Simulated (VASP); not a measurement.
# Find the fault: MgO, relaxation of the atoms

MgO, P1 (no. 1), 8 atoms in the cell. PBE, relaxation of the atoms; PAW potentials Mg, O (PBE set).

The run stops at its limit of 40 ionic steps (NSW) before it has reached its goal.

The input:

INCAR:
```
PREC     = Normal         # precision mode
ENCUT    = 500            # plane-wave cutoff, eV
EDIFF    = 0.01           # SCF threshold, eV
ISMEAR   = 0              # smearing method
SIGMA    = 0.05           # smearing width, eV
LREAL    = F              # projectors in reciprocal space
LASPH    = T              # aspherical terms in the spheres
NELM     = 100            # most SCF steps
ALGO     = Normal         # electronic algorithm
LWAVE    = F              # write WAVECAR
LCHARG   = F              # write CHGCAR
IBRION   = 2              # ionic algorithm
NSW      = 40             # ionic steps
ISIF     = 2              # what is computed and relaxed
EDIFFG   = -0.001         # ionic threshold
POTIM    = 0.5            # step
KPAR     = 8             
```

KPOINTS:
```
k-points
0
Gamma
  6 6 2
```

POSCAR:
```
MgO
1.0
    3.3077869900      0.0000000000      0.0000000000
   -1.6538934900      2.8646275600      0.0000000000
    0.0000000000      0.0000000000      9.9657633400
Mg O
4 4
Direct
    0.6851990000      0.3433790000      0.2517010000
    0.6516790000      0.3454040000      0.7525070000
    0.3304730000      0.6708950000      0.0019390000
    0.3411970000      0.6575280000      0.5032050000
    0.6506300000      0.3195670000      0.4461930000
    0.6810490000      0.3244680000      0.9475110000
    0.3152050000      0.6506200000      0.1996010000
    0.3445680000      0.6881380000      0.7065430000
```

Commands:
```
cat potpaw_PBE.64/Mg/POTCAR potpaw_PBE.64/O/POTCAR > POTCAR
mpirun -np 8 vasp_std > vasp.out
```

## Answer

Cause: forces asked for far below what the electronic threshold gives.

Changes that mend it:
```
- EDIFF = 0.01
- EDIFFG = -0.001
+ EDIFF = 1e-06
+ EDIFFG = -0.02
```

The faulty run was also given a lower NSW, to keep it short.

Time and hardware: 3 timed runs behind this (inputs of 8 atoms; 1 unconverged or failed) lasted 76 s to 17 min of wall time each, on 8 MPI ranks of Intel Xeon 6975P-C (Granite Rapids). Of these: PBE relaxation, 17 min. The hosts were shared, so the times are rough.
